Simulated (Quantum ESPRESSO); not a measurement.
# TaRu (P1) in Quantum ESPRESSO: reference runs

Aim: a first look at TaRu with PBE, on the cell as given.

Everything below comes from runs of Quantum ESPRESSO 7.5. Logs are shortened: lines on timing, memory, paths and dates and some standing lists are left out, and cuts for length are marked.

## 1. The crystal as given

The typed cell holds 4 atoms: a = 3.053 Å, b = 3.389 Å, c = 6.106 Å, α = 90.00°, β = 90.00°, γ = 90.00°.

## 2. Single point, PBE

pw.in

```
&CONTROL
  calculation = 'scf'
  prefix = 'pwscf'
  outdir = './tmp'
  pseudo_dir = './pseudo'
  tprnfor = .true.
  tstress = .true.
  disk_io = 'low'
/
&SYSTEM
  ibrav = 0
  nat = 4
  ntyp = 2
  ecutwfc = 60
  ecutrho = 440
  nbnd = 39
  occupations = 'smearing'
  smearing = 'fd'
  degauss = 0.00367493
/
&ELECTRONS
  conv_thr = 8d-10
  electron_maxstep = 120
  mixing_beta = 0.5
/
ATOMIC_SPECIES
Ta   180.9479 Ta_pbe_v1.uspp.F.UPF
Ru   101.0700 Ru_ONCV_PBE-1.0.oncvpsp.upf
CELL_PARAMETERS angstrom
  -3.0530000000    0.0000000000    0.0000000000
   0.0000000000    0.0000000000   -3.3890000000
   0.0000000000   -6.1060000000    0.0000000000
ATOMIC_POSITIONS crystal
Ta     0.4752552100    0.4926771100    0.2337886400
Ta     0.5247447900    0.5073228900    0.7662113600
Ru     0.9439077400    0.9733174000    0.4992491000
Ru     0.0560922600    0.0266826000    0.0007509000
K_POINTS automatic
9 8 5 0 0 0
```

pp_density.in

```
&INPUTPP
  prefix = 'pwscf'
  outdir = './tmp'
  filplot = 'density.dat'
  plot_num = 0
/
&PLOT
  nfile = 1
  filepp(1) = 'density.dat'
  iflag = 3
  output_format = 6
  fileout = 'density.cube'
/
```

pp_potential.in

```
&INPUTPP
  prefix = 'pwscf'
  outdir = './tmp'
  filplot = 'potential.dat'
  plot_num = 11
/
&PLOT
  nfile = 1
  filepp(1) = 'potential.dat'
  iflag = 3
  output_format = 6
  fileout = 'potential.cube'
/
```

Potentials or basis: SSSP 1.3 efficiency PBE.

Started as:

```bash
OMP_NUM_THREADS=1 pw.x -in pw.in > pw.out
OMP_NUM_THREADS=1 pp.x -in pp_density.in > pp_density.out
OMP_NUM_THREADS=1 pp.x -in pp_potential.in > pp_potential.out
```

pw.out:

```text
This program is part of the open-source Quantum ESPRESSO suite
     for quantum simulation of materials; please cite
[... 6 lines left out ...]
     --------------------
     sticks:   dense  smooth     PW     G-vecs:    dense   smooth      PW
     Sum        1293     711    207                66445    26831    4393

     Using Slab Decomposition

     bravais-lattice index     =            0
     lattice parameter (alat)  =       5.7693  a.u.
     unit-cell volume          =     426.3358 (a.u.)^3
     number of atoms/cell      =            4
     number of atomic types    =            2
     number of electrons       =        58.00
     number of Kohn-Sham states=           39
     kinetic-energy cutoff     =      60.0000  Ry
     charge density cutoff     =     440.0000  Ry
     scf convergence threshold =      8.0E-10
     mixing beta               =       0.5000
     number of iterations used =            8  plain     mixing
     Exchange-correlation= PBE
                           (   1   4   3   4   0   0   0)

     celldm(1)=   5.769334  celldm(2)=   0.000000  celldm(3)=   0.000000
     celldm(4)=   0.000000  celldm(5)=   0.000000  celldm(6)=   0.000000

     crystal axes: (cart. coord. in units of alat)
               a(1) = (  -1.000000   0.000000   0.000000 )
               a(2) = (   0.000000   0.000000  -1.110056 )
               a(3) = (   0.000000  -2.000000   0.000000 )

     reciprocal axes: (cart. coord. in units 2 pi/alat)
               b(1) = ( -1.000000 -0.000000 -0.000000 )
               b(2) = ( -0.000000 -0.000000 -0.900856 )
               b(3) = ( -0.000000 -0.500000 -0.000000 )

     PseudoPot. # 1 for Ta read from file:
     Ta_pbe_v1.uspp.F.UPF
     Pseudo is Ultrasoft + core correction, Zval = 13.0
     Generated by new atomic code, or converted to UPF format
     Using radial grid of  921 points,  7 beta functions with:
                l(1) =   0
                l(2) =   0
                l(3) =   1
                l(4) =   1
                l(5) =   2
                l(6) =   2
                l(7) =   3
     Q(r) pseudized with  6 coefficients,  rinner =    1.300   1.300   1.300
                                                       1.300   1.300   1.300
                                                       1.300

     PseudoPot. # 2 for Ru read from file:
     Ru_ONCV_PBE-1.0.oncvpsp.upf
     Pseudo is Norm-conserving, Zval = 16.0
     Generated using ONCVPSP code by D. R. Hamann
     Using radial grid of 1458 points,  6 beta functions with:
                l(1) =   0
                l(2) =   0
                l(3) =   1
                l(4) =   1
                l(5) =   2
                l(6) =   2

     atomic species   valence    mass     pseudopotential
     Ta               13.00   180.94790     Ta( 1.00)
     Ru               16.00   101.07000     Ru( 1.00)

     No symmetry found

   Cartesian axes

     site n.     atom                  positions (alat units)
         1        Ta     tau(   1) = (  -0.4752552  -0.4675773  -0.5468990  )
         2        Ta     tau(   2) = (  -0.5247448  -1.5324227  -0.5631567  )
         3        Ru     tau(   3) = (  -0.9439077  -0.9984982  -1.0804365  )
         4        Ru     tau(   4) = (  -0.0560923  -0.0015018  -0.0296192  )

     number of k points=   181  Fermi-Dirac smearing, width (Ry)=  0.0037

     Number of k-points >= 100: set verbosity='high' to print them.

     Dense  grid:    66445 G-vectors     FFT dimensions: (  40,  45,  80)

     Smooth grid:    26831 G-vectors     FFT dimensions: (  30,  32,  60)

     Initial potential from superposition of free atoms

     starting charge      57.9967, renormalised to      58.0000

     negative rho (up, down):  1.877E-01 0.000E+00
     Starting wfcs are   46 randomized atomic wfcs

     Self-consistent Calculation

     iteration #  1     ecut=    60.00 Ry     beta= 0.50
     Davidson diagonalization with overlap
     ethr =  1.00E-02,  avg # of iterations =  2.5

     negative rho (up, down):  1.921E-01 0.000E+00

     total energy              =    -660.51168688 Ry
     estimated scf accuracy    <       0.80146003 Ry

     iteration #  2     ecut=    60.00 Ry     beta= 0.50
     Davidson diagonalization with overlap
     ethr =  1.38E-03,  avg # of iterations =  2.3

     negative rho (up, down):  1.934E-01 0.000E+00

     total energy              =    -660.32913143 Ry
     estimated scf accuracy    <       4.86481439 Ry

     iteration #  3     ecut=    60.00 Ry     beta= 0.50
     Davidson diagonalization with overlap
     ethr =  1.38E-03,  avg # of iterations =  2.0

     negative rho (up, down):  1.963E-01 0.000E+00

     total energy              =    -660.89720798 Ry
     estimated scf accuracy    <       0.03766620 Ry

     iteration #  4     ecut=    60.00 Ry     beta= 0.50
     Davidson diagonalization with overlap
     ethr =  6.49E-05,  avg # of iterations =  3.0

     negative rho (up, down):  1.982E-01 0.000E+00

     total energy              =    -660.88329197 Ry
     estimated scf accuracy    <       0.30196157 Ry

     iteration #  5     ecut=    60.00 Ry     beta= 0.50
     Davidson diagonalization with overlap
     ethr =  6.49E-05,  avg # of iterations =  2.0

     negative rho (up, down):  1.982E-01 0.000E+00

     total energy              =    -660.90425187 Ry
     estimated scf accuracy    <       0.01238548 Ry

     iteration #  6     ecut=    60.00 Ry     beta= 0.50
     Davidson diagonalization with overlap
     ethr =  2.14E-05,  avg # of iterations =  2.3

     negative rho (up, down):  1.982E-01 0.000E+00

     total energy              =    -660.90510168 Ry
     estimated scf accuracy    <       0.00628784 Ry

     iteration #  7     ecut=    60.00 Ry     beta= 0.50
     Davidson diagonalization with overlap
     ethr =  1.08E-05,  avg # of iterations =  1.3

     negative rho (up, down):  1.990E-01 0.000E+00

     total energy              =    -660.90576640 Ry
     estimated scf accuracy    <       0.00017939 Ry

     iteration #  8     ecut=    60.00 Ry     beta= 0.50
     Davidson diagonalization with overlap
     ethr =  3.09E-07,  avg # of iterations =  2.8

     negative rho (up, down):  1.991E-01 0.000E+00

     total energy              =    -660.90579131 Ry
     estimated scf accuracy    <       0.00006671 Ry

     iteration #  9     ecut=    60.00 Ry     beta= 0.50
     Davidson diagonalization with overlap
     ethr =  1.15E-07,  avg # of iterations =  1.4

     negative rho (up, down):  1.991E-01 0.000E+00

     total energy              =    -660.90579441 Ry
     estimated scf accuracy    <       0.00000609 Ry

     iteration # 10     ecut=    60.00 Ry     beta= 0.50
     Davidson diagonalization with overlap
     ethr =  1.05E-08,  avg # of iterations =  2.0

     negative rho (up, down):  1.991E-01 0.000E+00

     total energy              =    -660.90579545 Ry
     estimated scf accuracy    <       0.00000009 Ry

     iteration # 11     ecut=    60.00 Ry     beta= 0.50
     Davidson diagonalization with overlap
     ethr =  1.62E-10,  avg # of iterations =  2.5

     negative rho (up, down):  1.991E-01 0.000E+00

     total energy              =    -660.90579546 Ry
     estimated scf accuracy    <       0.00000002 Ry

     iteration # 12     ecut=    60.00 Ry     beta= 0.50
     Davidson diagonalization with overlap
     ethr =  3.60E-11,  avg # of iterations =  2.0

     negative rho (up, down):  1.991E-01 0.000E+00

     total energy              =    -660.90579546 Ry
     estimated scf accuracy    <          1.1E-09 Ry

     iteration # 13     ecut=    60.00 Ry     beta= 0.50
     Davidson diagonalization with overlap
     ethr =  1.84E-12,  avg # of iterations =  2.2

     negative rho (up, down):  1.991E-01 0.000E+00

     End of self-consistent calculation

     Number of k-points >= 100: set verbosity='high' to print the bands.

     the Fermi energy is    21.5225 ev

!    total energy              =    -660.90579546 Ry
     estimated scf accuracy    <          3.1E-11 Ry
     smearing contrib. (-TS)   =      -0.00285244 Ry
     internal energy E=F+TS    =    -660.90294302 Ry

     The total energy is F=E-TS. E is the sum of the following terms:
     one-electron contribution =    -115.27750525 Ry
     hartree contribution      =      92.03569000 Ry
     xc contribution           =    -124.30980153 Ry
     ewald contribution        =    -513.35132625 Ry

     convergence has been achieved in  13 iterations

     negative rho (up, down):  1.991E-01 0.000E+00

     Forces acting on atoms (cartesian axes, Ry/au):

     atom    1 type  1   force =    -0.02572783   -0.09277304   -0.01748859
     atom    2 type  1   force =     0.00608662    0.08327365    0.00448038
     atom    3 type  2   force =    -0.04245806    0.00005535   -0.02042102
     atom    4 type  2   force =     0.06209928    0.00944405    0.03342924

     Total force =     0.154431     Total SCF correction =     0.000007

     Computing stress (Cartesian axis) and pressure

     negative rho (up, down):  1.991E-01 0.000E+00
          total   stress  (Ry/bohr**3)                   (kbar)     P=       74.87
   0.00039783  -0.00001619   0.00011045           58.52       -2.38       16.25
  -0.00001619   0.00074448   0.00000973           -2.38      109.52        1.43
   0.00011045   0.00000973   0.00038452           16.25        1.43       56.56

=------------------------------------------------------------------------------=
   JOB DONE.
=------------------------------------------------------------------------------=
```

Wall time 7.2 min (1 thread of Intel Xeon Platinum 8259CL at 2.50GHz (Skylake/Cascade Lake), shared host); peak memory 0.82 GiB.

Results:

- Free energy: -8992.0814 eV
- Pressure: 7.5 GPa
- Largest force: 2.516 eV/Å
- Band gap on the k mesh: none (metal or under the smearing width)

Forces in eV/Å, atoms in the order of the input:
```
Ta  -0.661 -2.385 -0.450
Ta   0.156  2.141  0.115
Ru  -1.092  0.001 -0.525
Ru   1.597  0.243  0.860
```

Stress tensor (GPa, compression positive):
```
 5.85 -0.24  1.62
-0.24 10.95  0.14
 1.62  0.14  5.66
```

Levels at points of the mesh, in eV from the Fermi level:
| k point | band 25 | band 26 | band 27 | band 28 | band 29 | band 30 | band 31 | band 32 | band 33 | band 34 |
| --- | --- | --- | --- | --- | --- | --- | --- | --- | --- | --- |
| (0.00, 0.00, 0.00) | -2.38 | -2.35 | -1.76 | -1.02 | -0.77 | -0.54 | 0.12 | 0.89 | 1.64 | 2.32 |
| (0.00, -0.50, 0.00) | -1.87 | -1.65 | -1.08 | -0.88 | -0.03 | 0.16 | 0.40 | 0.82 | 1.01 | 1.41 |

Caveat: forces of over 1 eV/Å show positions far from the minimum, so gaps and moduli don't describe the material at rest.
